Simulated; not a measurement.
**SrC2: the cell at several levels of theory**

The task here is to estimate one member of a computed series from the others.

Code: an electronic-structure code. PAW datasets, plane waves, zero pressure. The values are computed, spin-unpolarised, and not measurements.

**The system as given**

The symmetry is I4/mmm (No. 139, tetragonal); conventional cell a = 4.098 Å, c = 6.813 Å, 19.07 Å³ an atom. Near Sr stand 10 C at 2.78–2.96 Å; near C stand 1 C at 1.25 Å.

Coordinates:

```cif
data_structure
_symmetry_space_group_name_H-M 'I4/mmm'
_symmetry_Int_Tables_number 139
_cell_length_a 4.0978
_cell_length_b 4.0978
_cell_length_c 6.8133
_cell_angle_alpha 90.000
_cell_angle_beta 90.000
_cell_angle_gamma 90.000
_cell_volume 114.41
loop_
_atom_site_label
_atom_site_type_symbol
_atom_site_symmetry_multiplicity
_atom_site_Wyckoff_symbol
_atom_site_fract_x
_atom_site_fract_y
_atom_site_fract_z
_atom_site_occupancy
Sr1 Sr 2 a 0.00000 0.00000 0.00000 1
C1 C 4 e 0.00000 0.00000 0.40793 1
```

The first run:

Input file input.yaml:

```yaml
crystal:
  lattice:
    - [-2.0488908708, 2.0488908708, 3.4066710956]
    - [2.0488908708, -2.0488908708, 3.4066710956]
    - [2.0488908708, 2.0488908708, -3.4066710956]
  atoms:
    - { symbol: Sr, position: [0.0, 0.0, 0.0] }
    - { symbol: C, position: [0.40792644, 0.40792644, 0.0] }
    - { symbol: C, position: [0.59207356, 0.59207356, 0.0] }
kpoints:
  mp_grid: { grid: [8, 8, 8] }
hamiltonian:
  xc: pbe
scf:
  occupations: { method: fermi_dirac, width: 0.02 }
relax:
  f_tol: 0.005
  cell: {}
output:
  write_density: true
  write_potential: true
  elf: true
  volumetric_format: npy
```

The run is started by

```
$ dft run input.yaml --threads 2 --pin off --max-ram 2211MiB --backend cpu --events-out ev --progress --plain --runs-dir out
```

Among the steps run: Relaxation with PBE; r2SCAN: cell and atoms; Relaxation with PBEsol; LDA: cell and atoms; Relaxing with HSE06.

One of the session's tables, all rows but one given; the rest of the session is left out.

| level | a (Å) | c (Å) | volume (Å³/atom) |
| --- | --- | --- | --- |
| PBE | 4.122 | 6.805 | 19.274 |
| r2SCAN | 4.101 | 6.806 | 19.077 |
| PBEsol | 4.050 | 6.745 | 18.438 |
| LDA | ? | ? | ? |
| HSE06 | 4.108 | 6.788 | 19.094 |

Q: Estimate the row for LDA from the others.

The run gave: a (Å): 3.991; c (Å): 6.685; volume (Å³/atom): 17.749. In the column «a (Å)» it is the lowest.

In words: The first relaxation changed the volume by +1.1 % from the start. LDA gives the smallest cell and PBE the largest; they differ by 8.6 % in volume, a mean of 2.8 % in length. The meshes differ: PBE 8×8×8, r2SCAN 8×8×8, PBEsol 8×8×8, LDA 8×8×8, HSE06 6×6×6.

Wall times with 3 atoms in the input: PBEsol relaxation, 8.3 s; LDA relaxation, 9.6 s; PBE relaxation, 12 s; r2SCAN relaxation, 15 s; HSE06 relaxation, 76 s. They ran on 2 threads of Arm Neoverse N1 or Arm Neoverse V2. This isn't a like-for-like benchmark. The hosts were shared, so the times are rough. The program was a development build.
